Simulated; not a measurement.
**Field gradients at the nuclei in LiYB₄H₁₆**

The cell is a Materials Project structure (computed, not necessarily an observed phase), taken as it stands.

```cif
data_LiYB4H16
_symmetry_space_group_name_H-M 'P-42c'
_symmetry_Int_Tables_number 112
_cell_length_a 6.1273
_cell_length_b 6.1273
_cell_length_c 12.2127
_cell_angle_alpha 90.000
_cell_angle_beta 90.000
_cell_angle_gamma 90.000
loop_
_atom_site_label
_atom_site_type_symbol
_atom_site_symmetry_multiplicity
_atom_site_Wyckoff_symbol
_atom_site_fract_x
_atom_site_fract_y
_atom_site_fract_z
Li Li 2 a 0.0000 0.0000 0.7500
Y Y 2 c 0.5000 0.5000 0.7500
B B 8 n 0.7427 0.7472 0.8554
H13 H 8 n 0.5547 0.8187 0.8471
H21 H 8 n 0.8103 0.7159 0.7605
H29 H 8 n 0.7349 0.5640 0.8983
H37 H 8 n 0.8582 0.8707 0.9059
```

One atom of each set is listed.

The numbers come from a DFT calculation (r2SCAN, plane waves and PAW, scalar-relativistic, 500 eV cutoff, Γ-centred 5×5×3 k-points, Fermi–Dirac smearing 0.02 eV).

Conventions: |V_zz| ≥ |V_yy| ≥ |V_xx|, η = (V_xx − V_yy)/V_zz, C_Q = eQV_zz/h.

Li-7: I = 3/2, Q = -40.10 mb; 11B: I = 3/2, Q = 40.59 mb; ²H: I = 1, Q = 2.858 mb. Nuclear quadrupole moments: year-2017 set (Pyykkö).

Problem. Give the quadrupolar parameters of the distinct sites.

Solution. 

| site | atoms | first shell | V_zz (10²¹ V/m²) | η | C_Q (MHz) |
| --- | --- | --- | --- | --- | --- |
| Li | 2 | 8 H at 2.10–2.24 Å | 0.039 | 0.57 | -0.038 |
| Y | 2 | 12 H at 2.31–2.35 Å | 3.15 | 0.82 | – |
| B | 8 | 4 H at 1.21–1.25 Å | -0.78 | 0.60 | -0.764 |
| H13 | 8 | 1 B at 1.24 Å | 1.58 | 0.20 | 0.109 |
| H21 | 8 | 1 B at 1.25 Å; also 1 Li at 2.10 Å | 1.48 | 0.34 | 0.102 |
| H29 | 8 | 1 B at 1.24 Å | 1.58 | 0.18 | 0.109 |
| H37 | 8 | 1 B at 1.21 Å | 1.87 | 0.07 | 0.129 |

At H13, H21, H29 and H37 V_zz points along its bond to B (within 4°) in each case.

Y has no stable isotope with a ground-state quadrupole moment in the table, so no C_Q is given.

Without spin–orbit coupling (the program notes it for Y) the gradients can shift by some per cent, and by up to a factor of two, as the program warns. The lattice is static: at room temperature BH₄ may turn and average the couplings of its hydrogen.

Timing: the run behind this (44 atoms in its input) needed 2.3 min (wall time) on one thread of Arm Neoverse V1. The command was `dft run input.yaml --threads 1 --pin off --max-ram 2560MiB --backend cpu --events-out ev --progress --plain --runs-dir out`. The host was shared, so the time is rough. The program was a development build.
